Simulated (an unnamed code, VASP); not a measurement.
**Two plane-wave programs on CoPtO2**

```
Co Pt O
1.0
     1.41517    0.81705    5.94858
    -1.41517    0.81705    5.94858
     0.00000   -1.63410    5.94858
Co Pt O
1 1 2
Direct
  0.50000 0.50000 0.50000
  0.00000 0.00000 0.00000
  0.88784 0.88784 0.88784
  0.11216 0.11216 0.11216
```

Alike in both runs: functional PBE; k mesh 14 × 14 × 14; occupations gaussian, width 0.05 eV; no spin polarisation.

The unnamed code relaxed the structure, and its values are those at the end. VASP's run is a single point on that final structure, the one shown.

```csv
,VASP,unnamed code
version,VASP 6.6.1,unnamed code
potentials or method,"VASP PAW PBE potentials, release 64 (Co, Pt, O)","scalar-relativistic, plane waves, PAW"
plane-wave cutoff (eV),520,420
valence electrons in the cell,31,47
```

VASP gave:

```
gap on the k mesh at the Fermi level (eV) : none
pressure (GPa)                            : 4.9
rms of the force components (eV/Å)        : 0.007
```

Task: Which values does the unnamed code return?

Result: gap on the k mesh at the Fermi level (eV): none; pressure (GPa): 4.8; rms of the force components (eV/Å): 0.001.

A gap of «none» marks a metal or a gap that the smearing closes. The functional is the same, so the differences come from potentials, cutoffs and numerics. The two sets of potentials don't hold the same shells in valence.

Caveats: an odd number of electrons without spin polarisation forces a metal; a magnetic or distorted state may lie lower; the run has no spin polarisation; semilocal functionals often make such compounds metallic where correlation or magnetic order opens a gap, which also shifts bond lengths. Spin polarisation is off, so any magnetic state and its effect on volume and gap are missing. With open d or f shells a metallic result of PBE can be an artefact of self-interaction; +U or a hybrid may open a gap.

Time and hardware:

|  | unnamed code | VASP |
| --- | --- | --- |
| wall time | 82 s | not given |
| run on | 1 thread | 1 core |
| processor | AMD EPYC 7R43 (Zen 3) | Intel Xeon Platinum 8259CL (Skylake/Cascade Lake) |
| launch command | `dft run input.yaml --threads 1 --pin off --max-ram 2560MiB --backend cpu --events-out ev --progress --plain --runs-dir out` | `mpirun -np 1 vasp_std > vasp.out` |

Each time is that of a single run on a host shared with other jobs, which can slow it. The unnamed code's time covers its whole relaxation, of 4 steps. The unnamed code was a development build. These times show the scale of the cost.
